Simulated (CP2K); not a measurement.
# Ta2Mo3 in CP2K: settings compared, part 2 of 3

CP2K 2026.2. Earlier steps stand in the parts before.

**3. Work function, rev-vdW-DF2**

File ta2mo3_workfunction.inp:

```
&GLOBAL
  PROJECT ta2mo3_workfunction
  RUN_TYPE ENERGY_FORCE
  PRINT_LEVEL LOW
&END GLOBAL
&FORCE_EVAL
  METHOD QS
  &DFT
    BASIS_SET_FILE_NAME BASIS_MOLOPT_UZH
    POTENTIAL_FILE_NAME POTENTIAL_UZH
    &MGRID
      CUTOFF 675
      REL_CUTOFF 60
      NGRIDS 5
    &END MGRID
    &QS
      METHOD GPW
      EPS_DEFAULT 1.0E-9
    &END QS
    &KPOINTS
      SCHEME MONKHORST-PACK 8 8 1
      GAMMA_CENTERED T
      SYMMETRY T
      SYMMETRY_BACKEND SPGLIB
    &END KPOINTS
    &SCF
      SCF_GUESS ATOMIC
      EPS_SCF 1.0E-6
      MAX_SCF 100
      ADDED_MOS 31
      CHOLESKY OFF
      EPS_EIGVAL 1.0E-7
      &DIAGONALIZATION ON
        ALGORITHM STANDARD
      &END DIAGONALIZATION
      &MIXING ON
        METHOD BROYDEN_MIXING
        ALPHA 0.2
        BETA 1.5
        NBUFFER 8
      &END MIXING
      &SMEAR ON
        METHOD FERMI_DIRAC
        ELECTRONIC_TEMPERATURE 580.23
      &END SMEAR
    &END SCF
    &XC
      &XC_FUNCTIONAL
        &GGA_X_B86_R
        &END GGA_X_B86_R
        &LDA_C_PW
        &END LDA_C_PW
      &END XC_FUNCTIONAL
      &VDW_POTENTIAL
        POTENTIAL_TYPE NON_LOCAL
        &NON_LOCAL
          TYPE LMKLL
          KERNEL_FILE_NAME vdW_kernel_table.dat
          CUTOFF 300
        &END NON_LOCAL
      &END VDW_POTENTIAL
    &END XC
    &PRINT
      &KPOINTS ON
      &END KPOINTS
      &MULLIKEN ON
      &END MULLIKEN
      &MO ON
        ENERGIES T
        OCCUPATION_NUMBERS T
        &EACH
          QS_SCF 0
        &END EACH
        ADD_LAST NUMERIC
      &END MO
      &E_DENSITY_CUBE ON
        STRIDE 1
      &END E_DENSITY_CUBE
      &V_HARTREE_CUBE ON
        STRIDE 1
      &END V_HARTREE_CUBE
      &ELF_CUBE ON
        STRIDE 1
      &END ELF_CUBE
    &END PRINT
  &END DFT
  &SUBSYS
    &CELL
      A 2.8314752416 0.0000000000 0.0000000000
      B -1.0012210033 2.6485483848 0.0000000000
      C 0.0000000000 0.0000000000 23.9199779266
      PERIODIC XYZ
    &END CELL
    &COORD
      SCALED
      Mo  0.0000000000 0.0000000000 0.3135454398
      Ta  0.5000000000 0.5000000000 0.4067727199
      Mo  0.0000000000 0.0000000000 0.5000000000
      Ta  0.5000000000 0.5000000000 0.5932272801
      Mo  0.0000000000 0.0000000000 0.6864545602
    &END COORD
    &KIND Mo
      BASIS_SET DZVP-MOLOPT-PBE-GTH-q14
      POTENTIAL GTH-PBE-q14
    &END KIND
    &KIND Ta
      BASIS_SET DZVP-MOLOPT-PBE-GTH-q13
      POTENTIAL GTH-PBE-q13
    &END KIND
    &PRINT
      &ATOMIC_COORDINATES ON
      &END ATOMIC_COORDINATES
      &CELL ON
      &END CELL
    &END PRINT
  &END SUBSYS
  &PRINT
    &FORCES ON
    &END FORCES
  &END PRINT
&END FORCE_EVAL
```

Potentials or basis: POTENTIAL_UZH Mo GTH-PBE-q14, Ta GTH-PBE-q13; DZVP-MOLOPT-PBE-GTH basis.

Run with:

```bash
$ OMP_NUM_THREADS=1 mpirun -n 4 cp2k.psmp -i ta2mo3_workfunction.inp -o ta2mo3_workfunction.out
```

ta2mo3_workfunction.out:

```text

 CP2K| version string:                                       CP2K version 2026.2
 CP2K| Input file name                                   ta2mo3_workfunction.inp

 GLOBAL| Force Environment number                                              1
 GLOBAL| Basis set file name                                    BASIS_MOLOPT_UZH
 GLOBAL| Potential file name                                       POTENTIAL_UZH
 GLOBAL| MM Potential file name                                     MM_POTENTIAL
 GLOBAL| Coordinate file name                                      __STD_INPUT__
 GLOBAL| Method name                                                        CP2K
 GLOBAL| Project name                                        ta2mo3_workfunction
 GLOBAL| Run type                                                   ENERGY_FORCE
 GLOBAL| FFT library                                                       FFTW3
 GLOBAL| Diagonalization library                                       ScaLAPACK
 GLOBAL| Cholesky decomposition library                                ScaLAPACK
 GLOBAL| DGEMM library                                                      BLAS
 GLOBAL| Direct generalized diagonalization requested                          F
 GLOBAL| Matrix multiplication library                                 ScaLAPACK
 GLOBAL| Global print level                                                  LOW
 GLOBAL| Total number of message passing processes                             4
 GLOBAL| Number of threads for this process                                    1
 GLOBAL| CPU model name                                                  UNKNOWN

 CELL| Volume [angstrom^3]:                                           179.383071
 CELL| Vector a [angstrom]:       2.831     0.000     0.000   |a| =     2.831475
 CELL| Vector b [angstrom]:      -1.001     2.649     0.000   |b| =     2.831475
 CELL| Vector c [angstrom]:       0.000     0.000    23.920   |c| =    23.919978
 CELL| Angle (b,c), alpha [degree]:                                    90.000000
 CELL| Angle (a,c), beta  [degree]:                                    90.000000
 CELL| Angle (a,b), gamma [degree]:                                   110.707912
 CELL| Numerically orthorhombic:                                              NO
 CELL| Periodicity                                                           XYZ

 CELL_REF| Volume [angstrom^3]:                                       179.383071
 CELL_REF| Vector a [angstrom     2.831     0.000     0.000   |a| =     2.831475
 CELL_REF| Vector b [angstrom    -1.001     2.649     0.000   |b| =     2.831475
 CELL_REF| Vector c [angstrom     0.000     0.000    23.920   |c| =    23.919978
 CELL_REF| Angle (b,c), alpha [degree]:                                90.000000
 CELL_REF| Angle (a,c), beta  [degree]:                                90.000000
 CELL_REF| Angle (a,b), gamma [degree]:                               110.707912
 CELL_REF| Numerically orthorhombic:                                          NO
 CELL_REF| Periodicity                                                       XYZ
[... 10 lines left out ...]

  Total number of            - Atomic kinds:                                   2
                             - Atoms:                                          5
                             - Shell sets:                                     5
                             - Shells:                                        40
                             - Primitive Cartesian functions:                 30
                             - Cartesian basis functions:                    155
                             - Spherical basis functions:                    130

  Maximum angular momentum of- Orbital basis functions:                        3
                             - Local part of the GTH pseudopotential:          2
                             - Non-local part of the GTH pseudopotential:      4

 MODULE QUICKSTEP: ATOMIC COORDINATES IN ANGSTROM

   Atom Kind Element         X             Y             Z       Z(eff)     Mass
[... 62 lines left out ...]
 BRILLOUIN|    20           0.03125        0.00000        0.50000        0.00000
 BRILLOUIN|    21           0.01562        0.50000        0.50000        0.00000
 *******************************************************************************

 Extrapolation method: initial_guess

 Number of electrons:                                                         68
 Number of occupied orbitals:                                                 34
 Number of molecular orbitals:                                                65

 Number of orbital functions:                                                130
 Number of independent orbital functions:                                    130

 SCF WAVEFUNCTION OPTIMIZATION

  Step     Update method      Time    Convergence         Total energy    Change
  ------------------------------------------------------------------------------
     1 NoMix/Diag. 0.20E+00    1.1     0.94598167      -321.2408381650 -3.21E+02
     2 Broy./Diag. 0.20E+00    1.2     0.21895927      -327.0571503900 -5.82E+00
     3 Broy./Diag. 0.20E+00    1.2     0.12308608      -325.3805193444  1.68E+00
     4 Broy./Diag. 0.20E+00    1.2     0.21269873      -323.0384215407  2.34E+00
     5 Broy./Diag. 0.20E+00    1.2     0.01801937      -321.2700065865  1.77E+00
     6 Broy./Diag. 0.20E+00    1.2     0.08050687      -320.3834982515  8.87E-01
     7 Broy./Diag. 0.20E+00    1.2     0.00544540      -319.8233725397  5.60E-01
     8 Broy./Diag. 0.20E+00    1.2     0.00351137      -319.8666635397 -4.33E-02
     9 Broy./Diag. 0.20E+00    1.2     0.00104034      -319.8708413531 -4.18E-03
    10 Broy./Diag. 0.20E+00    1.2     0.00061324      -319.8817595822 -1.09E-02
    11 Broy./Diag. 0.20E+00    1.2     0.00024470      -319.8873886250 -5.63E-03
[... 11 lines left out ...]
    23 Broy./Diag. 0.20E+00    1.2     0.00001005      -319.8833338735  2.24E-04
    24 Broy./Diag. 0.20E+00    1.2     0.00000717      -319.8834201029 -8.62E-05
    25 Broy./Diag. 0.20E+00    1.3     0.00000558      -319.8835260211 -1.06E-04
    26 Broy./Diag. 0.20E+00    1.3     0.00000325      -319.8835252249  7.96E-07
    27 Broy./Diag. 0.20E+00    1.3     0.00000335      -319.8835055677  1.97E-05
    28 Broy./Diag. 0.20E+00    1.3     0.00000321      -319.8834742565  3.13E-05
    29 Broy./Diag. 0.20E+00    1.2     0.00000140      -319.8834483173  2.59E-05
    30 Broy./Diag. 0.20E+00    1.2     0.00000113      -319.8834278194  2.05E-05
    31 Broy./Diag. 0.20E+00    1.2     0.00000166      -319.8834422048 -1.44E-05
    32 Broy./Diag. 0.20E+00    1.2     0.00000074      -319.8834646422 -2.24E-05

  *** SCF run converged in    32 steps ***

  Electronic density on regular grids:        -67.9999999964        0.0000000036
  Core density on regular grids:               67.9999999541       -0.0000000459
  Total charge density on r-space grids:       -0.0000000422
  Total charge density g-space grids:          -0.0000000422

  Overlap energy of the core charge distribution:               0.00000000081147
  Self energy of the core charge distribution:               -556.62189632786226
  Core Hamiltonian energy:                                    124.12444987261006
  Hartree energy:                                             150.01380905032818
  Exchange-correlation energy:                                -37.69732680854331
  Dispersion energy:                                            0.29853564357941
  Electronic entropic energy:                                  -0.00103607413519
  Fermi energy:                                                 0.18410442346809

  Total energy:                                              -319.88346464221274
  Total energy (extrapolated to T->0):                       -319.88294660514515

 MO| EIGENVALUES AND OCCUPATION NUMBERS FOR K POINT 1
 MO|
 MO|  Index      Eigenvalue [a.u.]        Eigenvalue [eV]             Occupation
 MO|      1              -2.277080             -61.962504               2.000000
 MO|      2              -2.277074             -61.962332               2.000000
 MO|      3              -2.033925             -55.345912               2.000000
 MO|      4              -2.033924             -55.345895               2.000000
 MO|      5              -2.031288             -55.274145               2.000000
 MO|      6              -1.100818             -29.954769               2.000000
[... 980 lines left out ...]
 MO|     64               0.878540              23.906288               0.000000
 MO|     65               0.905787              24.647721               0.000000
 MO| Sum:                                                              69.832443
 MO| E(Fermi):            0.184104 a.u.          5.009736 eV

 [... the levels of further k-points ...]

 The electron density is written in Cube    file format to the file:

 ta2mo3_workfunction-ELECTRON_DENSITY-1_0.cube

 !-----------------------------------------------------------------------------!
                     Mulliken Population Analysis

 #  Atom  Element  Kind  Atomic population                           Net charge
       1     Mo       1         14.049641                             -0.049641
       2     Ta       2         12.926635                              0.073365
       3     Mo       1         14.047449                             -0.047449
       4     Ta       2         12.926635                              0.073365
       5     Mo       1         14.049640                             -0.049640
 # Total charge                             68.000000                 -0.000000

 !-----------------------------------------------------------------------------!

               ----- ELF is computed on the real space grid -----

 ELF is written in Cube    file format to the file:

 ta2mo3_workfunction-ELF_S1-1_0.cube

 ENERGY| Total FORCE_EVAL ( QS ) energy [hartree]           -319.883457207703543

 FORCES| Atomic forces [hartree/bohr]
 FORCES|   Atom     x               y               z               |f|
 FORCES|      1 -1.06421454E-10 -1.53890162E-10  9.33974265E-03   9.33974265E-03
 FORCES|      2  2.73744859E-11  3.96384138E-11 -1.10190849E-02   1.10190849E-02
 FORCES|      3 -8.48127955E-15 -1.55112013E-14  2.07965287E-08   2.07965287E-08
 FORCES|      4 -2.73680554E-11 -3.95778219E-11  1.10190829E-02   1.10190829E-02
 FORCES|      5  1.06266362E-10  1.53908307E-10 -9.33976137E-03   9.33976137E-03
 FORCES| Sum    -1.57142314E-13  6.32259873E-14 -1.38126142E-12
 FORCES| Total atomic force                                       1.39160855E-12
```

It took 47 s on 4 MPI ranks of Arm Neoverse V2, shared host.

Results:

- Free energy: -8704.4715 eV
- Largest force: 0.567 eV/Å
- Band gap on the k mesh: none (metal or under the smearing width)
- Mulliken charges: Mo -0.05; Ta +0.07 e
- Work function: 4.11 eV
- Work function of the upper face: 4.11 eV
- Work function of the lower face: 4.11 eV

Forces on the atoms (eV/Å):
```
Mo   0.000  0.000  0.480
Ta   0.000  0.000 -0.567
Mo   0.000  0.000  0.000
Ta   0.000  0.000  0.567
Mo   0.000  0.000 -0.480
```

Caveat: Mulliken charges move with the basis; the potentials were made for another functional, which shifts forces and pressure; the basis of atomic orbitals isn't converged, which shifts pressures, moduli and gaps.

(Continued in part 3 of 3.)
